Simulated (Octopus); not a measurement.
## BeSe under changes of volume

One of the cells (16.290 Å³/atom); the others are scaled copies at fixed shape and fractional positions:

```
CELL_PARAMETERS angstrom
0.00000 2.53500 2.53500
2.53500 0.00000 2.53500
2.53500 2.53500 0.00000
ATOMIC_POSITIONS crystal
Se 0.75000 0.75000 0.75000
Be 0.00000 0.00000 0.00000
```

| Quantity | Value |
| --- | --- |
| Program | Octopus 16.4 |
| Functional | PBEsol |
| Potentials or basis | pseudodojo_pbesol (PseudoDojo 0.4, PBEsol) |
| Grid spacing | 0.128 Å |
| k mesh | 9 × 9 × 9 |
| Occupations | fermi-dirac, width 0.05 eV |
| Spin | no spin polarisation |

| volume (Å³/atom) | energy over the lowest point (meV/atom) | gap on the mesh (eV) |
| --- | --- | --- |
| 15.313 | 51.12 | 2.33 |
| 15.639 | ? | ? |
| 15.965 | 21.49 | 2.43 |
| 16.290 | 11.52 | 2.48 |
| 16.616 | 6.70 | 2.52 |
| 16.942 | 1.70 | 2.56 |
| 17.268 | 0.00 | 2.60 |

Q: What does the run at 15.639 Å³/atom give?

A: Energy over the lowest point 34.73 meV/atom; gap on the mesh 2.38 eV.

Worked out: A Birch-Murnaghan fit of order 3 (a polynomial in V^(-2/3)) to the other rows has its minimum at 17.71 Å³/atom, just outside them, with B0 = V·E''(V) = 22 GPa (rough, since the energies scatter). It gives 33.95 meV/atom at 15.639 Å³/atom, against the run's 34.73. A straight line through the other rows of the gap, of slope 2.24 eV per unit of ln V, gives 2.38 eV, against the run's 2.38.

Energies are extrapolated to zero smearing.

Caveats: an odd mesh through Γ misses points on the zone boundary, where band edges often lie. Spin-orbit coupling on Se is left out.

Cost: 7 timed runs behind this (PBEsol equation of state; inputs of 2 atoms) took 4.9 to 7.3 min of wall time each (median 6.1 min), on one thread of AMD EPYC 7R43 (Zen 3). Launch command: `OMP_NUM_THREADS=1 octopus > out.log`. The hosts were shared with other jobs, which can slow a run.
